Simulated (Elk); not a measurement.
## Eigenvalues along a path: a virtual crystal with nuclear charges 21.80, 5.00, 5.00

```
cell (Å)
  3.0292 0.0000 0.0000
  -1.5146 2.6234 0.0000
  0.0000 0.0000 3.2284
atom  nuclear charge  fractional position
  1  21.80  0.0000 0.0000 0.0000
  2  5.00  0.3333 0.6667 0.5000
  3  5.00  0.6667 0.3333 0.5000
```

The cell is entry 2002799 of the Crystallography Open Database, unrelaxed.

Computed with Elk 11.2.3 (with local patches); functional LDA, scalar-relativistic. Settings: a Γ-centred 12×12×10 k mesh, Fermi–Dirac smearing of 0.054 eV, R·Kmax = 7.5, lmax = 8, sphere radii Z=21.80 2.09, B 1.56 bohr, no spin polarisation. Methods: all-electron APW+lo with Dirac cores.

This run: nuclear charge of Ti moved to 21.8.

Fractional nuclear charges stand for the mean of neighbouring elements (virtual-crystal approximation).

Elk's basis wasn't converged run by run.

Path points, in fractions of the reciprocal vectors: Γ (0.000, 0.000, 0.000), M (0.500, 0.000, 0.000), K (0.333, 0.333, 0.000), A (0.000, 0.000, 0.500), L (0.500, 0.000, 0.500), H (0.333, 0.333, 0.500). Levels in eV from the Fermi level; bands 5 to 14, counted from the lowest band of the run. The gap is zero.

```
# k(1/Å) point b5 b6 b7 b8 b9 b10 b11 b12 b13 b14
0.000 Γ -12.85 -2.13 -2.13 -1.79 -1.59 2.61 2.61 4.30 4.30 6.30
0.240 - -12.66 -2.67 -2.17 -1.94 -1.49 2.55 2.93 3.60 3.74 6.98
0.479 - -12.09 -3.96 -2.29 -2.26 -1.31 2.40 2.83 3.24 3.64 7.66
0.719 - -11.21 -5.54 -2.53 -2.51 -1.37 2.22 2.83 3.19 4.10 7.65
0.958 - -10.06 -7.15 -2.70 -2.69 -1.62 2.08 3.38 3.51 3.98 7.92
1.198 M -8.81 -8.55 -2.78 -2.74 -1.75 2.02 3.49 3.83 3.96 8.06
1.428 - -8.62 -8.46 -4.00 -2.58 -0.63 1.02 3.17 3.78 4.99 8.12
1.658 - -8.17 -8.10 -5.64 -2.11 -0.30 0.79 2.54 3.26 6.62 7.90
1.889 K -7.68 -7.68 -6.84 -1.35 -1.35 1.99 1.99 2.65 7.60 7.60
2.119 - -8.93 -6.98 -6.00 -2.06 -0.37 1.35 1.71 3.47 7.23 7.31
2.350 - -10.23 -6.06 -4.78 -2.40 0.39 0.71 1.75 3.87 6.09 7.19
2.580 - -11.32 -4.94 -3.56 -2.43 -0.47 1.67 2.12 3.54 4.83 7.48
2.811 - -12.15 -3.71 -2.61 -2.22 -1.12 2.28 2.79 3.31 3.73 8.05
3.041 - -12.67 -2.61 -2.19 -1.93 -1.49 2.55 2.92 3.66 3.75 7.00
3.272 Γ -12.85 -2.13 -2.13 -1.79 -1.59 2.61 2.61 4.30 4.30 6.30
3.466 - -12.71 -2.98 -2.03 -2.03 -0.53 2.25 2.25 4.06 4.06 6.84
3.661 - -12.32 -4.31 -1.71 -1.71 0.50 1.57 1.57 3.42 3.42 7.30
3.856 - -11.75 -5.58 -1.21 -1.21 0.95 0.95 1.39 2.54 2.54 7.13
4.050 - -11.15 -6.60 -0.58 -0.58 0.55 0.55 1.62 1.62 2.05 7.00
4.245 A -10.86 -7.04 -0.13 -0.13 0.41 0.41 1.06 1.06 2.30 6.96
4.484 - -10.77 -6.79 -1.58 -1.35 0.60 1.25 1.59 1.77 2.38 7.38
4.724 - -10.52 -6.07 -3.34 -2.56 -0.37 1.80 2.59 2.71 3.28 7.98
4.963 - -10.09 -5.04 -4.99 -3.45 -1.33 2.58 2.87 3.65 4.45 7.82
5.203 - -9.54 -6.33 -4.00 -3.96 -2.08 3.11 3.34 4.56 5.12 6.80
5.442 L -9.19 -6.94 -4.18 -3.32 -2.52 3.21 3.69 5.28 5.32 5.99
5.615 - -9.12 -6.99 -4.35 -3.22 -2.54 3.22 3.80 5.05 5.27 6.48
5.788 - -8.90 -7.16 -4.72 -2.97 -2.59 3.23 4.12 4.88 5.24 6.31
5.961 - -8.53 -7.50 -5.05 -2.69 -2.63 3.24 4.63 4.90 5.17 5.92
6.134 H -8.02 -8.02 -5.16 -2.60 -2.60 3.24 5.04 5.04 5.27 5.27
6.364 - -8.82 -7.13 -4.98 -3.04 -2.40 3.20 4.36 4.73 5.26 6.28
6.595 - -9.56 -5.99 -4.48 -4.02 -1.94 2.99 3.52 4.24 5.19 7.28
6.825 - -10.13 -5.15 -4.63 -3.68 -1.22 2.45 2.91 3.56 4.44 7.98
7.056 - -10.54 -6.14 -3.10 -2.62 -0.30 1.74 2.58 2.69 3.15 7.96
7.286 - -10.78 -6.80 -1.48 -1.33 0.63 1.24 1.58 1.68 2.37 7.35
7.517 A -10.86 -7.04 -0.13 -0.13 0.41 0.41 1.06 1.06 2.30 6.96
```

Run time: the Elk run behind this (3 atoms in its input) took 64 s on one thread of Arm Neoverse V1. The command was `OMP_NUM_THREADS=1 elk`. The host was shared with other jobs, which can slow a run.
